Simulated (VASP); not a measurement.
# Find the fault: Ca, partial densities around the Fermi level

Ca, Fm-3m (no. 225), 1 atom in the cell. PBEsol, partial densities in energy windows; PAW potentials Ca_sv (PBE set).

The run ends normally, but its results are wrong: states in the windows, as if all were filled off by up to 60 % of the largest value.

The input:

INCAR.step1:
```
SYSTEM = Ca
ALGO     = Normal         ! electronic algorithm
EDIFF    = 1E-6           ! SCF threshold, eV
ENCUT    = 500            ! plane-wave cutoff, eV
GGA      = PS             ! functional
ISMEAR   = 0              ! smearing method
KPAR     = 2            
LASPH    = .True.         ! aspherical terms in the spheres
LCHARG   = .False.        ! write CHGCAR
LREAL    = .False.        ! projectors in reciprocal space
LWAVE    = .True.         ! write WAVECAR
NBANDS   = 15             ! bands
NELM     = 120            ! most SCF steps
PREC     = Accurate       ! precision mode
SIGMA    = 0.05           ! smearing width, eV
```

INCAR.step2, as INCAR.step1 but for:
```
- KPAR = 2
- LWAVE = .True.
+ EINT = -0.25 0.25
+ ISTART = 1
+ LPARD = .True.
+ LWAVE = .False.
+ NBMOD = -2
```

INCAR.step3, as INCAR.step2 but for:
```
- EINT = -0.25 0.25
+ EINT = -1 0
```

INCAR.step4 to INCAR.step5 change the same tag again: EINT = 0 1, -2 -1.

KPOINTS:
```
Automatic mesh
0
Gamma
  8 8 8
  0 0 0
```

POSCAR:
```
Ca
1.0
    0.0000000000      2.7942000000      2.7942000000
    2.7942000000      0.0000000000      2.7942000000
    2.7942000000      2.7942000000      0.0000000000
Ca
1
Direct
    0.0000000000      0.0000000000      0.0000000000
```

Commands (each step's output is kept before the next begins):
```
cat potpaw_PBE.64/Ca_sv/POTCAR > POTCAR
cp INCAR.step1 INCAR
mpirun -np 2 vasp_std > vasp.out
cp INCAR.step2 INCAR
mpirun -np 1 vasp_std > vasp.out
cp INCAR.step3 INCAR
mpirun -np 1 vasp_std > vasp.out
cp INCAR.step4 INCAR
mpirun -np 1 vasp_std > vasp.out
cp INCAR.step5 INCAR
mpirun -np 1 vasp_std > vasp.out
```

## Answer

Cause: window meant from the Fermi level but read as absolute energies. NBMOD = -3 counts EINT from the Fermi level, and NBMOD = -2 takes it as absolute energies.

Changes that mend it:
```
(steps 2 and 3 and 4 and 5)
- NBMOD = -2
+ NBMOD = -3
```

The working inputs serve as the yardstick here. Their own meshes and cutoffs needn't be converged.

Time and hardware: 3 timed runs behind this took 18 s to 11 min of wall time each, on 2 MPI ranks of Intel Xeon Platinum 8259CL (Skylake/Cascade Lake). Of these: PBEsol relaxation, 11 min. The hosts were shared with other jobs.
